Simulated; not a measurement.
## MoC: computed properties

These are results of an electronic-structure code, DFT PBE, scalar-relativistic, plane waves, PAW, not measurements.

Settings: cutoff 420 eV, Γ-centred mesh 18×18×14 on the computed 2-atom cell, Gaussian smearing of 0.10 eV; no spin polarisation.

The structure is relaxed at this level of theory with its symmetry kept. Whether it is the stable form of this composition wasn't checked.

```xyz
2
Lattice="2.9164 0.0000 0.0000 -1.4582 2.5257 0.0000 0.0000 0.0000 2.8240" Properties=species:S:1:pos:R:3 pbc="T T T"
Mo    0.0000    0.0000    0.0000
C     0.0000    1.6838    1.4120
```

```json
{
 "Space group": "P-6m2 (No. 187)",
 "Volume per atom": "10.40 Å³",
 "Formation energy from the elements' standard states (uncorrected)": "-0.123 eV/atom",
 "Kohn–Sham band gap": "none (metal)",
 "Density of states at the Fermi level": "0.41 states/eV per cell",
 "Löwdin character within 0.5 eV of the Fermi level": "Mo 4d 74 %, C 2p 20 %",
 "Bulk modulus": "345 GPa",
 "Its pressure derivative": "4.3",
 "Bader charges (e)": "Mo (1 in the cell) 1.27, C (1 in the cell) -1.27"
}
```

Time and hardware: 11 of the runs behind this took 2.5 to 70 s of wall time each (median 63 s), on one thread (processor not recorded). Of these: PBE cell relaxation, 55 s; PBE single point, 58 s; PBE fixed-volume relaxation (7 runs), 61 to 70 s each. The times give a sense of scale, and aren't a controlled comparison. The program was a development build.
